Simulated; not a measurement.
Ta₂Ni (I4/mcm): electronic heat capacity and spin susceptibility from the density of states

Theory: DFT PBEsol, scalar-relativistic, plane waves, PAW.

Plane waves to 420 eV, a k mesh through Γ of 10×10×10 on the computed 6-atom cell and Gaussian smearing (0.10 eV); no spin polarisation.

Relaxed cell: I4/mcm, a = 6.161 Å, b = 6.161 Å, c = 4.809 Å, α = 90.00°, β = 90.00°, γ = 90.00°, 6 atoms in the primitive cell. Whether it is the stable form of this composition wasn't checked.

The density of states at the Fermi level is 6.093 states/eV in the cell of 6 atoms (2 formula units; both spins, tetrahedra on a 15×15×15 mesh). Averaged over bins of 0.1 eV the density runs from 5.1 to 6.8 states/eV within 0.2 eV of the Fermi level, so the figure hangs on the exact place of that level.

Problem. What Sommerfeld coefficient and Pauli susceptibility does this give?

Solution. Per formula unit N(E_F) = 3.046 states/eV. γ = (π²/3) k_B² N(E_F) N_A = 2.357 mJ/(mol K²) per state/eV, so γ = 7.2 mJ/(mol K²), a mole of formula units. χ_P = μ_B² N(E_F) N_A = 3.23×10⁻⁵ emu/mol per state/eV gives 9.8×10⁻⁵ emu/mol. This is the bare band result: a measured γ of the same phase is as a rule larger by a factor 1 + λ from phonons and spin fluctuations, the spin part of χ is larger by the Stoner factor, and a measured χ also holds orbital and core terms. N(E_F) at one energy is sensitive to the mesh where the density of states has sharp peaks.

Spin-orbit coupling is left out, which matters for the bands of heavy elements.

A ferromagnetic start lost its moments in a first run, so spin was left out; other magnetic orders weren't tried.

A run of the PBEsol single point behind this (6 atoms in its input) needed 3.2 min of wall time on one thread of Arm Neoverse V1, with a peak memory of 1 GiB. Command: `dft run input.yaml --threads 1 --pin off --max-ram 2560MiB --backend cpu --events-out ev --progress --plain --runs-dir out`. The host was shared, and the program was a development build.
